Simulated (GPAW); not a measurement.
Runs of GPAW 26.7.0 on Sb. The structure is cubic, space group Fm-3m (No. 225). Conventional cell: a = 4.742 Å, b = 4.742 Å, c = 4.742 Å, α = 90.00°, β = 90.00°, γ = 90.00°. Around Sb (site symmetry m-3m) lie 12 Sb at 3.35 Å. This isn't the form of Sb at room conditions, which is rhombohedral.

```tsv
level	potentials or basis	eigensolver	gap on the mesh (eV)	pressure (GPa)	relaxed volume (Å³/atom)
RPBE	the program's PAW data sets (release 1.2.1) made for this functional, pw	-	none	0.1	28.13
SCAN	GPAW PAW data sets (gpaw-data 1.2.1), pw	-	none	0.0	(b)
LDA	the program's PAW data sets (release 1.2.1) made for this functional, pw	-	none	0.0	25.83
TPSS	GPAW PAW data sets (gpaw-data 1.2.1), pw	davidson	none	0.0	(a)
r2SCAN	GPAW PAW data sets (gpaw-data 1.2.1), pw	-	none	0.0	27.40
```

Alike in all rows: task relaxation of cell and atoms; no spin polarisation; cell relaxed; k mesh 8 × 8 × 8; cutoff (eV) 600; smearing fermi-dirac 0.05 eV.

Q: Fill in the values left out.

A: (a) 27.09; (b) 26.80.

Caveats: the real-space grid changes only in steps as the cell moves; the PAW data sets were made with another functional, which shifts forces and pressure a little (some runs).

A k mesh can miss the band edges, and the runs leave out spin-orbit coupling on Sb.

A gap of «none» marks a metal or a gap under the smearing width.

Runs at the PBE level aren't shown here.

Wall times: LDA cell relaxation, 26 s; RPBE cell relaxation, 28 s; TPSS cell relaxation, 2 min; r2SCAN cell relaxation, 2.2 min; SCAN cell relaxation, 2.4 min. They ran on one thread of Arm Neoverse N1. Each time covers all that its run computed. The hosts were shared, so the times are rough.
